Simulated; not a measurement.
The system is Ba.

```
CELL_PARAMETERS angstrom
-2.50650 2.50650 2.50650
2.50650 -2.50650 2.50650
2.50650 2.50650 -2.50650
ATOMIC_POSITIONS crystal
Ba 0.00000 0.00000 0.00000
```

Base run:

```yaml
Program: an electronic-structure code
Functional: PBEsol
Potentials_or_basis: all-electron LAPW, scalar-relativistic
Cutoff: 74 eV
Density_cutoff: 297 eV
Basis_error_allowed: 0.001 eV/atom
k_mesh: 8 × 8 × 8
Occupations: fermi-dirac, width 0.05 eV
Spin: no spin polarisation
```

Its results: pressure -0.7 GPa.

Question: After a change of settings the same cell gave: pressure 0.0 GPa. Which change was it?
A. functional from PBEsol to LDA
B. functional from PBEsol to PBE
C. potentials or basis from all-electron LAPW, scalar-relativistic to all-electron LAPW, non-relativistic

Answer: B.

PBE binds less tightly than PBEsol, so the same cell stands under more pressure.

Not every run made on this cell is shown here.

Cost: 12 timed runs behind this needed 1.6 to 3.9 s of wall time each (median 2.2 s), on one thread of various Arm Neoverse and Intel Xeon processors. The hosts were shared with other jobs. The program was a development build.
